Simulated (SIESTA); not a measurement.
# BaO under changes of volume

One of the cells (20.797 Å³/atom); the others are scaled copies at fixed shape and fractional positions:

```xyz
2
Lattice="0.0000 2.7500 2.7500 2.7500 0.0000 2.7500 2.7500 2.7500 0.0000" Properties=species:S:1:pos:R:3 pbc="T T T"
Ba    0.0000    0.0000    0.0000
O     2.7500    2.7500    2.7500
```

```yaml
Program: SIESTA 5.4.2
Functional: PBEsol
Potentials_or_basis: PseudoDojo 0.4 standard (PBEsol files)
Basis: DZP (energy shift 0.003 Ry; two zetas on semicore shells; d shell added on Ba)
Grid_cutoff: 800 Ry
Energy_shift: 0.003 Ry
k_mesh: 8 × 8 × 8
Occupations: fermi-dirac, width 0.05 eV
Spin: no spin polarisation
```

| volume (Å³/atom) | energy over the lowest point (meV/atom) | pressure (GPa) | gap on the mesh (eV) |
| --- | --- | --- | --- |
| 19.549 | ? | ? | ? |
| 19.965 | 12.35 | 4.4 | 1.61 |
| 20.381 | 3.65 | 2.3 | 1.69 |
| 20.797 | 0.00 | 0.5 | 1.77 |
| 21.213 | 0.88 | -1.1 | 1.85 |
| 21.629 | 5.85 | -2.6 | 1.91 |
| 22.045 | 14.38 | -3.9 | 1.97 |

Problem. What does the run at 19.549 Å³/atom give?

Solution. Energy over the lowest point 26.73 meV/atom; pressure 6.7 GPa; gap on the mesh 1.52 eV.

Worked out: A Birch-Murnaghan fit of order 3 (a polynomial in V^(-2/3)) to the other rows has its minimum at 20.92 Å³/atom with B0 = V·E''(V) = 85 GPa and B' = 4.7. It gives 26.75 meV/atom at 19.549 Å³/atom, against the run's 26.73, and -dE/dV = 6.7 GPa, against 6.7. A parabola through the other rows of the gap, of slope 4.55 eV per unit of ln V (its deformation potential) there, extrapolates to 1.51 eV, against the run's 1.52.

Energies are extrapolated to zero smearing.

Caveats: this set's barium file shifts pressures by up to 1 GPa against other sets; spin-orbit coupling is left out, which moves the levels of the heavy elements; the basis of atomic orbitals isn't converged, which shifts pressures, moduli and gaps.

A mesh can miss the band edges.

Run times: 7 timed runs behind this (PBEsol single point; inputs of 2 atoms) needed 37 to 46 s of wall time each (median 42 s), on one thread of Arm Neoverse V1. Launch command of the longest: `siesta BaO.fdf > BaO.out 2>&1`. The hosts were shared, so the times are rough.
